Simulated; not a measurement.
A plane-wave DFT run (scalar-relativistic PAW potentials unless the input names others): input and command.

```yaml
crystal:
  lattice:
    - [-2.3746883255, 3.8619401714, 3.8219578585]
    - [2.3746883255, -3.8619401714, 3.8219578585]
    - [2.3746883255, 3.8619401714, -3.8219578585]
  atoms:
    - { symbol: Sr, position: [0.3036466818, 0.0536466818, 0.25], spin: 2.0 }
    - { symbol: Sr, position: [0.6963533182, 0.9463533182, 0.75] }
    - { symbol: Zn, position: [0.268054032, 0.3372404872, 0.9308135448] }
    - { symbol: Zn, position: [0.9064269423, 0.3372404872, 0.5691864552] }
    - { symbol: Zn, position: [0.731945968, 0.6627595128, 0.0691864552] }
    - { symbol: Zn, position: [0.0935730577, 0.6627595128, 0.4308135448] }
basis:
  ecutwfc: 500
kpoints:
  mp_grid: { grid: [10, 10, 10] }
hamiltonian:
  xc: r2scan
scf:
  occupations: { method: gaussian, width: 0.1 }
  max_iter: 50
output:
  forces: true
  eigenvalues: true
  stress: true
```

```bash
dft run input.yaml --threads 1 --pin off --max-ram 2560MiB --backend cpu --events-out ev --progress --plain --runs-dir out
```

Problem. What is wrong with this input?

Solution. The program refuses it, because of a moment without spin polarisation (crystal.atoms[0].spin: not typed → 2.0). Without that key it is accepted.

Abridged log:
```
Error: inconsistent input (magnetization.spin_polarized): false but per-atom `spin:`, `per_species`, `initial_magnetization`, `magnetic_field`, or `spin_locking` is set
```